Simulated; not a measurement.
Cu:

```
Cu
1.0
     0.00000    1.80750    1.80750
     1.80750    0.00000    1.80750
     1.80750    1.80750    0.00000
Cu
1
Direct
  0.00000 0.00000 0.00000
```

Base run:

| Quantity | Value |
| --- | --- |
| Program | unnamed code |
| Functional | PBE |
| Potentials or basis | all-electron LAPW, scalar-relativistic |
| Cutoff | 295 eV |
| Density cutoff | 1178 eV |
| Basis error allowed | 0.001 eV/atom |
| k mesh | 13 × 13 × 13 |
| Occupations | fermi-dirac, width 0.05 eV |
| Spin | no spin polarisation |

Its results: pressure 1.6 GPa.

Task: The run is repeated on the same cell with these changes: functional from PBE to r2SCAN. What comes out?

Result: Pressure -5.0 GPa.

Not every run made on this cell is shown here.

Of two timed runs behind this, the shorter needed 4.7 s of wall time and the longer 5.9 s, on one thread of Intel Xeon 6975P-C (Granite Rapids). The hosts were shared with other jobs. The program was a development build.
